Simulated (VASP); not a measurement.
# AlCu3 (Fm-3m) in VASP: further runs

The runs below take AlCu3 through single point, with PBE.

All numbers are computed with VASP 6.6.1; they aren't measurements. Logs are shortened: lines on timing, memory, paths and dates and some standing lists are left out, and cuts for length are marked.

## 1. The structure

Symmetry: Fm-3m, No. 225, cubic system. The conventional cell has a = 5.776 Å, b = 5.776 Å, c = 5.776 Å, α = 90.00°, β = 90.00°, γ = 90.00°. Cu (site symmetry -43m) is surrounded by 4 Al at 2.50 Å and 4 Cu at 2.50 Å. Around Cu (site symmetry m-3m) lie 8 Cu at 2.50 Å. Around Al (site symmetry m-3m) lie 8 Cu at 2.50 Å.

The cell comes from a database or a generator and needn't be the stable form of this composition.

## 2. Single point, PBE

Contents of INCAR:

```
  PREC = Accurate
  ENCUT = 900
  EDIFF = 1E-6
  ISMEAR = 0
  SIGMA = 0.1
  LREAL = F
  LASPH = T
  NELM = 100
  ALGO = Normal
  ISIF = 2
  LWAVE = F
  LCHARG = F
  GGA = PE
  NBANDS = 26
  ADDGRID = F
```

Contents of KPOINTS:

```
Automatic mesh
0
Gamma
  4 4 4
```

Contents of POSCAR:

```
AlCu3
1.0
    0.0000000000      2.8880109880      2.8880109880
    2.8880109880      0.0000000000      2.8880109880
    2.8880109880      2.8880109880      0.0000000000
Cu Al
3 1
Direct
    0.7356810000      0.7300070000      0.7614400000
    0.2731870000      0.2520390000      0.2306780000
    0.5098200000      0.5036970000      0.4975940000
   -0.0032560000      0.0106290000     -0.0174080000
```

Potentials or basis: VASP PAW PBE potentials, release 64 (Cu, Al).

The run is started by

```console
> cat potpaw_PBE.64/Cu/POTCAR potpaw_PBE.64/Al/POTCAR > POTCAR
> mpirun -np 1 vasp_std > vasp.out
```

OUTCAR:

```text
PREC = Accurate
   ENCUT = 900
   EDIFF = 1E-6
   ISMEAR = 0
   LREAL = F
   LASPH = T
   NELM = 100
   ISIF = 2
   GGA = PE

 Found     36 irreducible k-points:

 Following reciprocal coordinates:
            Coordinates               Weight
  0.000000  0.000000  0.000000      1.000000
  0.250000  0.000000  0.000000      2.000000
  0.000000  0.250000  0.000000      2.000000
  0.000000  0.000000  0.250000      2.000000
  0.250000  0.250000  0.250000      2.000000
  0.500000  0.000000  0.000000      1.000000
   k-points           NKPTS =     36   k-points in BZ     NKDIM =     36   number of bands    NBANDS=     26
   number of dos      NEDOS =    301   number of ions     NIONS =      4
   total plane-waves  NPLWV =  64000
   dimension x,y,z NGX =    40 NGY =   40 NGZ =   40
   dimension x,y,z NGXF=    80 NGYF=   80 NGZF=   80
   ions per type =               3   1
   NGX,Y,Z   is equivalent  to a cutoff of  16.28, 16.28, 16.28 a.u.
   NGXF,Y,Z  is equivalent  to a cutoff of  32.56, 32.56, 32.56 a.u.
 SYSTEM =  unknown system
   PREC   = accura    normal or accurate (medium, high low for compatibility)
   ISTART =      0    job   : 0-new  1-cont  2-samecut
   ICHARG =      2    charge: 1-file 2-atom 10-const
   ISPIN  =      1    spin polarized calculation?
   LNONCOLLINEAR =      F non collinear calculations
   LSORBIT =      F    spin-orbit coupling
   LASPH  =      T    aspherical Exc in radial PAW
   ENCUT  =  900.0 eV  66.15 Ry    8.13 a.u.   9.99  9.99  9.99*2*pi/ulx,y,z
   NELM   =    100;   NELMIN=  2; NELMDL= -5     # of ELM steps
   EDIFF  = 0.1E-05   stopping-criterion for ELM
   LREAL  =      F    real-space projection
   EDIFFG = 0.1E-04   stopping-criterion for IOM
   NSW    =      0    number of steps for IOM
   IBRION =     -1    ionic relax: 0-MD 1-quasi-New 2-CG
   NFREE  =      0    steps in history (QN), initial steepest desc. (CG)
   ISIF   =      2    stress and relaxation
   ISYM   =      2    0-nonsym 1-usesym 2-fastsym
   POTIM  = 0.5000    time-step for ionic-motion
   TEBEG  =    0.0;   TEEND  =   0.0 temperature during run
   PSTRESS=    0.0 pullay stress
   NELECT =      36.0000    total number of electrons
   NUPDOWN=      -1.0000    fix difference up-down
   EMIN   =  10.00;   EMAX   =-10.00  energy-range for DOS
   EFERMI =   0.00;   METHOD = LEGACY
   ISMEAR =     0;   SIGMA  =   0.10  broadening in eV -4-tet -1-fermi 0-gaus
   EFERMI_NEDOS =   21; number of points for ismear=-14 and -15
   IALGO  =     38    algorithm
   IMIX   =      4    mixing-type and parameters
     AMIX     =   0.40;   BMIX     =  1.00
     AMIX_MAG =   1.60;   BMIX_MAG =  1.00
  volume/ion in A,a.u.               =      12.04        81.28
  Fermi-wavevector in a.u.,A,eV,Ry     =   1.485594  2.807366 30.027919  2.206990
  Thomas-Fermi vector in A             =   2.598986
   LORBIT       =      0    0 simple, 1 ext, 2 COOP (PROOUT), +10 PAW based schemes
   GGA     = PE    functional components
   LHFCALC =     F    Hartree Fock is set to
   AEXX    =    0.0000 exact exchange contribution
   IVDW    =     0    specifies the selected vdW correction
   LEPSILON=     F    determine dielectric tensor
   LRPA    =     F    only Hartree local field effects (RPA)
 non-spin polarized calculation
 Gauss-broadening in eV      SIGMA  =   0.10
  energy-cutoff  :      900.00
  volume of cell :       48.18
 maximum number of plane-waves:      2996
   NGX = 19   NGY = 19   NGZ = 19

 number of electron      36.0000000 magnetization

 Free energy of the ion-electron system (eV)
  ---------------------------------------------------
  ext. energy  EPLUGINS =         0.00000000
  ---------------------------------------------------
  free energy    TOTEN  =       -15.45116561 eV

  energy without entropy =      -15.43509335  energy(sigma->0) =      -15.44312948

 E-fermi :   8.5233     XC(G=0): -12.3194

 val. band max:        8.5218567748   @ k =   0.2500  -0.2500  -0.2500
 cond. band min:       8.5239552874   @ k =  -0.2500   0.2500  -0.2500
 fundamental gap:      0.0020985126
 Fermi energy:         8.5232696875

 k-point     1 :       0.0000    0.0000    0.0000
  band No.  band energies     occupation
      1      -1.9252      2.00000
      2       3.9157      2.00000
      3       3.9635      2.00000
      4       4.0383      2.00000
      5       4.0679      2.00000
      6       4.1034      2.00000
[... 18 lines left out ...]
     25      15.4299      0.00000
     26      15.6773      0.00000

 k-point     2 :       0.2500    0.0000    0.0000
  band No.  band energies     occupation
      1      -1.0706      2.00000
      2       3.6068      2.00000
      3       3.9500      2.00000
      4       3.9661      2.00000
      5       4.3632      2.00000
      6       4.4362      2.00000
[... 18 lines left out ...]
     25      15.8778      0.00000
     26      16.7934      0.00000

 k-point     3 :       0.0000    0.2500    0.0000
  band No.  band energies     occupation
      1      -1.0707      2.00000
      2       3.6162      2.00000
      3       3.9469      2.00000
      4       3.9674      2.00000
      5       4.3465      2.00000
      6       4.4407      2.00000
[... 18 lines left out ...]
     25      15.8963      0.00000
     26      16.8027      0.00000

 k-point     4 :       0.0000    0.0000    0.2500
  band No.  band energies     occupation
      1      -1.0734      2.00000
      2       3.6655      2.00000
      3       3.9311      2.00000
      4       3.9484      2.00000
      5       4.3485      2.00000
      6       4.4007      2.00000
[... 18 lines left out ...]
     25      15.9412      0.00000
     26      16.8270      0.00000

 k-point     5 :       0.2500    0.2500    0.2500
  band No.  band energies     occupation
      1      -1.0734      2.00000
      2       3.6626      2.00000
      3       3.9296      2.00000
      4       3.9514      2.00000
      5       4.3481      2.00000
      6       4.4104      2.00000
[... 18 lines left out ...]
     25      15.9347      0.00000
     26      16.8250      0.00000

 k-point     6 :       0.5000    0.0000    0.0000
  band No.  band energies     occupation
      1       1.1368      2.00000
      2       1.4190      2.00000
      3       4.0734      2.00000
      4       4.0926      2.00000
      5       4.6341      2.00000
      6       4.6947      2.00000
[... 18 lines left out ...]
     25      19.4239      0.00000
     26      20.6852      0.00000

 [... further k-points ...]
[... 5 lines left out ...]
  --------------------------------------------------------------------------------------
  -------------------------------------------------------------------------------------
  Total        2.3812665      2.3678617      2.2313271      0.0611965     -0.0216667      0.0519756
  in kB       79.1939619     78.7481560     74.2074142      2.0352162     -0.7205722      1.7285559
  external PRESSURE =      77.3831774 kB  Pullay stress =       0.0000000 kB

 VOLUME and BASIS-vectors are now :
 -----------------------------------------------------------------------------
  energy-cutoff  :      900.00
  volume of cell :       48.18
      direct lattice vectors                 reciprocal lattice vectors
     0.000000000  2.888010988  2.888010988    -0.173129535  0.173129535  0.173129535
     2.888010988  0.000000000  2.888010988     0.173129535 -0.173129535  0.173129535
     2.888010988  2.888010988  0.000000000     0.173129535  0.173129535 -0.173129535

 POSITION                                       TOTAL-FORCE (eV/Angst)
 -----------------------------------------------------------------------------------
      4.30732      4.32370      4.23292         0.244732     -0.052276      0.844321
      1.39409      1.45517      1.51686         0.309386     -0.201842     -0.311221
      2.89174      2.90942      2.92705        -0.329897     -0.256137     -0.327678
      2.86843      5.71634      2.90930        -0.224221      0.510254     -0.205422
 -----------------------------------------------------------------------------------
    total drift:                                0.000218     -0.000201     -0.000063

  FREE ENERGIE OF THE ION-ELECTRON SYSTEM (eV)
  ---------------------------------------------------
  free  energy   TOTEN  =       -15.4511656081 eV

  energy  without entropy=      -15.4350933464  energy(sigma->0) =      -15.44312948
```

Run time: 86 s. Hardware: 1 thread of Intel Xeon Platinum 8259CL at 2.50GHz (Skylake/Cascade Lake), shared host; peak memory 0.28 GiB.

The run converged, but some of its settings lie outside the range that counts as converged, so its numbers aren't taken as properties of the crystal.

What came out:

```
Free energy            : -15.4512 eV
Pressure               : 7.7 GPa
Largest force          : 0.881 eV/Å
Band gap on the k mesh : none (metal or under the smearing width)
```

Caveat: the k mesh is coarse (spacing up to 0.47 Å⁻¹), so the values aren't converged.

## 3. Single point, PBE

Changes to INCAR since step 2:

```diff
@@ -1,3 +1,3 @@
   PREC = Accurate
-  ENCUT = 900
+  ENCUT = 450
   EDIFF = 1E-6
```

Contents of KPOINTS:

```
Automatic mesh
0
Gamma
  6 6 6
```

Contents of POSCAR:

```
AlCu3
1.0
    0.0000000000      2.8880109880      2.8880109880
    2.8880109880      0.0000000000      2.8880109880
    2.8880109880      2.8880109880      0.0000000000
Cu Al
3 1
Direct
    0.7500000000      0.7500000000      0.7500000000
    0.2500000000      0.2500000000      0.2500000000
    0.5000000000      0.5000000000      0.5000000000
    0.0000000000      0.0000000000      0.0000000000
```

Potentials or basis: VASP PAW PBE potentials, release 64 (Cu, Al).

The run is started by

```console
> cat potpaw_PBE.64/Cu/POTCAR potpaw_PBE.64/Al/POTCAR > POTCAR
> mpirun -np 1 vasp_std > vasp.out
```

Run time: 19 s. Hardware: 1 thread of Intel Xeon Platinum 8259CL at 2.50GHz (Skylake/Cascade Lake), shared host; peak memory 0.15 GiB.

These settings aren't checked as converged: the numbers below hold their error.

Results:

```yaml
Free_energy: -15.5456 eV
Pressure: 6.0 GPa
Band_gap_on_the_k_mesh: none (metal or under the smearing width)
```

## 4. The reference run

An earlier run on the cell as given: functional PBEsol; potentials or basis VASP PAW PBE potentials, release 64 (Cu, Al); cutoff 520 eV; k mesh 8 × 8 × 8; occupations fermi-dirac, width 0.05 eV; no spin polarisation.

* Pressure: 0.0 GPa
* Band gap on the k mesh: none (metal or under the smearing width)
